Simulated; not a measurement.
# TiO2: how well frozen cores do

Does the method matter for TiO2? The same cell, functional and mesh are run with full-potential LAPW, PAW with frozen cores and all-electron PAW on datasets made for the crystal.

Method: DFT PBE, scalar-relativistic.

**Experimental background.**

From “Shallow Valence Band of Rutile GeO2 and P-type Doping”, 2020, arxiv:2011.08928, for a bulk crystal of TiO2 at 1.6 K: band gap 3.03 eV (direct).

The results are compared with them further down.

### 1 The structure to begin with

The structure is tetragonal, space group P4_2/mnm (No. 136). The conventional cell has a = 4.594 Å, b = 4.594 Å, c = 2.959 Å, α = 90.00°, β = 90.00°, γ = 90.00°. Ti (site symmetry mmm) is surrounded by 6 O at 1.94 to 1.99 Å. O (site symmetry m2m) is surrounded by 3 Ti at 1.94 to 1.99 Å.

Structure file:

```cif
data_structure
_symmetry_space_group_name_H-M 'P 1'
_symmetry_Int_Tables_number 1
_cell_length_a 4.5940
_cell_length_b 4.5940
_cell_length_c 2.9590
_cell_angle_alpha 90.000
_cell_angle_beta 90.000
_cell_angle_gamma 90.000
_cell_volume 62.45
loop_
_atom_site_label
_atom_site_type_symbol
_atom_site_fract_x
_atom_site_fract_y
_atom_site_fract_z
_atom_site_occupancy
Ti1 Ti 0.00000 0.00000 0.00000 1
Ti2 Ti 0.50000 0.50000 0.50000 1
O1 O 0.30600 0.30600 0.00000 1
O2 O 0.19400 0.80600 0.50000 1
O3 O 0.69400 0.69400 0.00000 1
O4 O 0.80600 0.19400 0.50000 1
```

The cell comes from a crystallographic database entry that wasn't checked; take it as a given geometry, which may be far from equilibrium.

Atoms are numbered in the order of the input: Ti1, Ti2, O3, O4, O5, O6.

### 2 Full-potential LAPW

Input file input.yaml:

```yaml
crystal:
  lattice:
    - [4.594, 0.0, 0.0]
    - [0.0, 4.594, 0.0]
    - [0.0, 0.0, 2.959]
  atoms:
    - { symbol: Ti, position: [0.0, 0.0, 0.0] }
    - { symbol: Ti, position: [0.5, 0.5, 0.5] }
    - { symbol: O, position: [0.306, 0.306, 0.0] }
    - { symbol: O, position: [0.194, 0.806, 0.5] }
    - { symbol: O, position: [0.694, 0.694, 0.0] }
    - { symbol: O, position: [0.806, 0.194, 0.5] }
kpoints:
  mp_grid: { grid: [6, 6, 9] }
  band_path:
    path:
      - [0.0, 0.0, 0.0]
      - [0.0, 0.5, 0.0]
      - [0.5, 0.5, 0.0]
      - [0.0, 0.0, 0.0]
      - [0.0, 0.0, 0.5]
      - [0.0, 0.5, 0.5]
      - [0.5, 0.5, 0.5]
      - [0.0, 0.0, 0.5]
      - [0.0, 0.5, 0.0]
    npoints: 8
scf:
  occupations: { method: fermi_dirac, width: 0.05 }
hamiltonian:
  xc: pbe
  pseudopotentials: { kind: all_electron, lapw: { basis_error: 0.001 } }
output:
  forces: true
  stress: true
  eigenvalues: true
  populations: true
  dos: { projected: true, de: 0.2, e_range: [-14, 8] }
```

Standard output:

```text
Ti: projections on atomic orbitals take those of the free atom 1s2 2s2 2p6 3s2 3p6 3d2 4s2, of charge +0.00 (hamiltonian.pseudopotentials.projection_atoms)
O: projections on atomic orbitals take those of the free atom 1s2 2s2 2p4, of charge +0.00 (hamiltonian.pseudopotentials.projection_atoms)
LAPW: plane waves up to 10.406 Å⁻¹, error target 1.0e-3 eV per atom; small_component_spin mean_spin; O in spheres of 0.904 Å, 8 of its electrons in bands, Dirac shells []; Ti in spheres of 1.040 Å, 20 of its electrons in bands, Dirac shells []
Engine: dft
Pseudopotentials: kind: all_electron
Pseudopotential: Ti, LAPW, valence charge 20, Koelling and Harmon's equation, gaussian nucleus
Pseudopotential: O, LAPW, valence charge 8, Koelling and Harmon's equation, gaussian nucleus
Functional definition: PBE
  parameter kappa = 0.804
  parameter beta = 0.06672455060314922
  exchange = pbe_x(kappa = kappa, mu = beta*pi^2/3)
  correlation = pbe_c(beta = beta)
Crystal: 6 atoms, lattice volume = 62.449 Å³
Basis set: ecut = 412.5469332333565 eV, 1169 PW (Γ), exchange–correlation at level 2
Bands: 44, of which v1, the nominal top of the filled ones, is band 36 counted from 1 (35 counted from 0)
Symmetry: 16 space group operations
Space group: P42/mnm (ITA 136), of the structure as read, at distance tolerance 4.0e-5 Å
k-points: 50 of 324
Non-local potential: Ti, projectors of the file, none
Non-local potential: O, projectors of the file, none
Initial density: superposition of atomic densities (chi_scale 0.1, normalization cell, long waves kept (reshape's long-wave potential 0.00 eV rms))
Initial wavefunctions: plane waves of lowest kinetic energy (no species holds an atomic orbital)
Functional: x = pbe(κ = 0.804, μ = 0.2195149727645171), c = pbe(β = 0.06672455060314922)
iter 1 solved again at ethr=2.76e-2 eV; its pass at ethr=1.00e-1 eV (dr2=1.98e1 eV) is discarded
SCF iter   1: F=—  HF=-54677.942483 eV  |F-HF|=—  |Δ(HF+E_count)|=         —  Δρ=1.73e-1  dr2=1.98e1  ethr=2.76e-2  ⟨swp⟩=2.0  Hψ=14151  notcnv=0
preconditioner: auto → Resta (q_TF=auto, 2.794 Å⁻¹)  ε∞=3.5  [insulator: Δε(μ)=6.153 eV  Ē_g=19.703 eV  σ=0.050 eV  W_gap=1.00  n_scr=22 (ndim 8)  ℏωp=31.2 eV  f_vac=0.000  D(μ)=0.00/eV (n_scr^D=0)  ε∞_Penn≈3.5]
SCF iter   2: F=—  HF=-54672.135352 eV  |F-HF|=—  |Δ(HF+E_count)|=    5.81e0  Δρ=1.25e-1  dr2=1.17e1  ethr=2.76e-2  ⟨swp⟩=3.0  Hψ=7032  notcnv=0
preconditioner: auto → Kerker (q_TF=auto, 2.794 Å⁻¹)  [metal: Δε(μ)=0.016 eV  Ē_g=8.566 eV  σ=0.050 eV  W_gap=0.08  n_scr=22 (ndim 8)  ℏωp=26.6 eV  f_vac=0.011 (ignored in choosing the arm: the first look at the density read no void)  D(μ)=1.15/eV (n_scr^D=4)]
SCF iter   3: F=—  HF=-54669.108513 eV  |F-HF|=—  |Δ(HF+E_count)|=    3.03e0  Δρ=6.81e-2  dr2=3.19e0  ethr=1.63e-2  ⟨swp⟩=2.9  Hψ=6680  notcnv=0
SCF iter   4: F=—  HF=-54668.354001 eV  |F-HF|=—  |Δ(HF+E_count)|=   7.55e-1  Δρ=2.54e-2  dr2=4.30e-1  ethr=4.44e-3  ⟨swp⟩=2.0  Hψ=7150  notcnv=0
SCF iter   5: F=—  HF=-54668.486776 eV  |F-HF|=—  |Δ(HF+E_count)|=         —  Δρ=1.97e-2  dr2=3.00e-1  ethr=5.97e-4  ⟨swp⟩=2.2  Hψ=7162  notcnv=0
the basis was enlarged: its passes take 362.1 KiB over the memory plan, 2 of 2 planned eigensolver slots
SCF iter   6: F=—  HF=-54668.387864 eV  |F-HF|=—  |Δ(HF+E_count)|=   9.89e-2  Δρ=6.42e-3  dr2=3.51e-2  ethr=4.17e-4  ⟨swp⟩=2.0  Hψ=6891  notcnv=0
SCF iter   7: F=—  HF=-54668.379821 eV  |F-HF|=—  |Δ(HF+E_count)|=   8.04e-3  Δρ=2.29e-3  dr2=5.41e-3  ethr=4.87e-5  ⟨swp⟩=2.0  Hψ=6761  notcnv=0
SCF iter   8: F=—  HF=-54668.379357 eV  |F-HF|=—  |Δ(HF+E_count)|=   4.64e-4  Δρ=1.32e-3  dr2=1.66e-3  ethr=7.51e-6  ⟨swp⟩=2.0  Hψ=6762  notcnv=0
SCF iter   9: F=—  HF=-54668.379035 eV  |F-HF|=—  |Δ(HF+E_count)|=   3.22e-4  Δρ=5.44e-4  dr2=2.52e-4  ethr=2.30e-6  ⟨swp⟩=2.1  Hψ=6822  notcnv=0
iter 10 solved again at ethr=9.75e-9 eV; its pass at ethr=3.51e-7 eV (dr2=7.02e-6 eV) is discarded
SCF iter  10: F=—  HF=-54668.378955 eV  |F-HF|=—  |Δ(HF+E_count)|=   8.04e-5  Δρ=9.36e-5  dr2=7.00e-6  ethr=9.75e-9  ⟨swp⟩=2.0  Hψ=11254  notcnv=0
SCF iter  11: F=—  HF=-54668.378941 eV  |F-HF|=—  |Δ(HF+E_count)|=   1.40e-5  Δρ=2.47e-5  dr2=4.41e-7  ethr=9.72e-9  ⟨swp⟩=2.0  Hψ=6750  notcnv=0
SCF iter  12: F=-54668.378941 eV  HF=-54668.378941 eV  |F-HF|=1.03e-8  |Δ(HF+E_count)|=   1.07e-7  Δρ=3.54e-6  dr2=7.14e-9  ethr=6.13e-10  ⟨swp⟩=2.0  Hψ=6750  notcnv=0
SCF 1 converged in 12 iterations: F = -54668.378941 eV  dr2 = 7.14e-9
NSCF: frozen V_eff on 65 k-points
SCF converged after 12 iterations
Free energy (F): -54668.378941 eV
Harris-Foulkes:  -54668.378941 eV  (|F-HF|=1.03e-8)
Internal energy: -54668.378941 eV  (E = F + TS)
E sigma→0 (E₀):  -54668.378941 eV
Fermi energy:    10.318609 eV
--- Per-component energies (eV) ---
  E_band       = -11579.838347
  E_kinetic    = 55109.908121
  E_xc         = -3227.114458
  E_electrostatic = -106551.172603  (all electrons and nuclei)
  E_smearing   = -0.000000  (= −TS)
  E_closure    = 0.000000  (closes the sum)
  E_atoms      = -54616.856114  (free atoms, spherical and without spin; not in F)
  Σ components = -54668.378941   (vs F -54668.378941, Δ=0.00e0)
  Basis errors (estimates in eV, not in F): energy 4.5e-4 per atom: plane waves 4.1e-4 (2.4e-4 summed), levels above the bands 7.8e-46, relativity 4.7e-8, radial functions 4.3e-5, core shells 1.8e-13; eigenvalues (radial functions only) 1.7e-6; not estimated: angular momenta, meshes, grids; target (lapw.basis_error) 1.0e-3; muffin-tin radii O 0.904 Å, Ti 1.040 Å
--- Forces (eV/Å), atoms counted from 1 ---
  atom   1  Ti    -0.00000000    -0.00000000     0.00000000
  atom   2  Ti    -0.00000000     0.00000000     0.00000000
  atom   3  O     -0.16465053    -0.16465053     0.00000000
  atom   4  O      0.16465053    -0.16465053     0.00000000
  atom   5  O      0.16465053     0.16465053     0.00000000
  atom   6  O     -0.16465053     0.16465053     0.00000000
  max |Σ_I F_I| component: 1.11e-16 eV/Å
--- Stress (GPa, compression-positive) ---
        5.688472       0.000000       0.000000
        0.000000       5.688472       0.000000
        0.000000       0.000000       4.833852
  P = ⅓ Tr σ = 5.4036 GPa (54.036 kbar)
--- Band table (eV; the first three rows and the last of 50) ---
  k-point 0: bands = ["-522.1841", "-522.1841", "-495.0030", "-495.0030", "-495.0030", "-495.0030", "-429.4118", "-429.4118", "-429.4087", "-429.4087", "-429.4085", "-429.4085", "-47.4512", "-47.4341", "-23.7769", "-23.7769", "-23.6087", "-23.6087", "-23.5667", "-23.5328", "-8.8087", "-7.6496", "-6.8858", "-6.8858", "3.6331", "4.0451", "4.5032", "5.5421", "5.5421", "6.8563", "6.8563", "7.4260", "8.6964", "8.9627", "8.9627", "9.3813", "11.3095", "11.6446", "11.8467", "11.9207", "11.9207", "13.7847", "13.9878", "16.0973"]
  k-point 1: bands = ["-522.1841", "-522.1841", "-495.0030", "-495.0030", "-495.0030", "-495.0030", "-429.4118", "-429.4118", "-429.4087", "-429.4087", "-429.4085", "-429.4085", "-47.4459", "-47.4298", "-23.7629", "-23.7629", "-23.6207", "-23.6064", "-23.6064", "-23.5896", "-8.6779", "-7.5735", "-6.9493", "-6.9493", "3.8135", "4.1828", "4.6451", "5.4139", "5.4139", "7.0550", "7.1033", "7.1033", "8.1886", "8.7161", "8.7161", "9.3264", "11.6109", "11.7552", "11.7588", "12.0842", "12.0842", "13.8862", "13.9722", "15.9016"]
  k-point 2: bands = ["-522.1841", "-522.1841", "-495.0030", "-495.0030", "-495.0030", "-495.0030", "-429.4118", "-429.4118", "-429.4087", "-429.4087", "-429.4085", "-429.4085", "-47.4324", "-47.4192", "-23.7549", "-23.7310", "-23.7260", "-23.7260", "-23.6017", "-23.6017", "-8.3289", "-7.3949", "-7.1092", "-7.1092", "4.2935", "4.5348", "5.0621", "5.2936", "5.2936", "6.2724", "7.1947", "7.5253", "7.5253", "8.1148", "8.1148", "9.0591", "11.6414", "11.9474", "12.1370", "12.4608", "12.4608", "13.5937", "14.3789", "15.5877"]
  k-point 49: bands = ["-522.1841", "-522.1841", "-495.0030", "-495.0030", "-495.0030", "-495.0030", "-429.4118", "-429.4118", "-429.4087", "-429.4087", "-429.4085", "-429.4085", "-47.4030", "-47.4030", "-23.9926", "-23.9926", "-23.6425", "-23.6425", "-23.6101", "-23.6101", "-7.4988", "-7.4988", "-7.2424", "-7.2424", "4.6821", "4.6821", "4.8623", "4.8623", "5.8807", "5.8807", "6.7583", "6.7583", "8.0985", "8.0985", "8.6807", "8.6807", "12.0391", "12.0391", "12.5935", "12.5935", "12.6427", "12.6427", "15.3127", "15.3127"]
--- Löwdin populations: 6 sites ---
  site symbol       q [e]
     0     Ti     20.6021
     1     Ti     20.6021
     2      O      8.6635
     3      O      8.6635
     4      O      8.6635
     5      O      8.6635
  spilling = 0.001866 (of n_electrons = 76.000000)
```

Run time: 61 s. Hardware: 2 threads, shared host.

Result: pressure 5.40 GPa; gap 1.93 eV, direct at Γ; largest force 0.233 eV/Å.

Levels at the path's labelled points, in eV from the valence-band top:

| point | band 33 | band 34 | band 35 | band 36 | band 37 | band 38 | band 39 |
| --- | --- | --- | --- | --- | --- | --- | --- |
| Γ | -0.68 | -0.42 | -0.42 | 0.00 | 1.93 | 2.26 | 2.47 |
| X | -1.61 | -1.61 | -0.74 | -0.74 | 2.61 | 2.61 | 3.04 |
| M | -1.28 | -1.28 | -1.01 | -1.01 | 1.98 | 1.98 | 2.56 |
| Γ | -0.68 | -0.42 | -0.42 | 0.00 | 1.93 | 2.26 | 2.47 |
| Z | -2.33 | -2.33 | -1.41 | -1.41 | 2.98 | 2.98 | 3.19 |
| R | -2.04 | -2.04 | -1.01 | -1.01 | 1.95 | 1.95 | 3.22 |
| A | -1.25 | -1.25 | -0.67 | -0.67 | 2.61 | 2.61 | 3.24 |
| Z | -2.33 | -2.33 | -1.41 | -1.41 | 2.98 | 2.98 | 3.19 |
| X | -1.61 | -1.61 | -0.74 | -0.74 | 2.61 | 2.61 | 3.04 |

States per cell in windows of 1 eV (zero at the valence-band top; grid of 0.20 eV, so sharp peaks spill over the borders):

| from | to | total | O 2p | Ti 3d |
| --- | --- | --- | --- | --- |
| -6 | -5 | 1.03 | 0.71 | 0.26 |
| -5 | -4 | 6.49 | 4.68 | 1.58 |
| -4 | -3 | 3.77 | 2.85 | 0.79 |
| -3 | -2 | 5.11 | 4.31 | 0.62 |
| -2 | -1 | 5.57 | 4.89 | 0.58 |
| -1 | 0 | 2.02 | 1.91 | 0.09 |
| 0 | 1 | 0.00 | 0.00 | 0.00 |
| 1 | 2 | 0.01 | 0.00 | 0.01 |
| 2 | 3 | 5.82 | 0.59 | 5.12 |
| 3 | 4 | 5.85 | 1.12 | 4.58 |
| 4 | 5 | 0.70 | 0.12 | 0.50 |
| 5 | 6 | 3.22 | 0.57 | 2.22 |

[end of part 1 of 2]
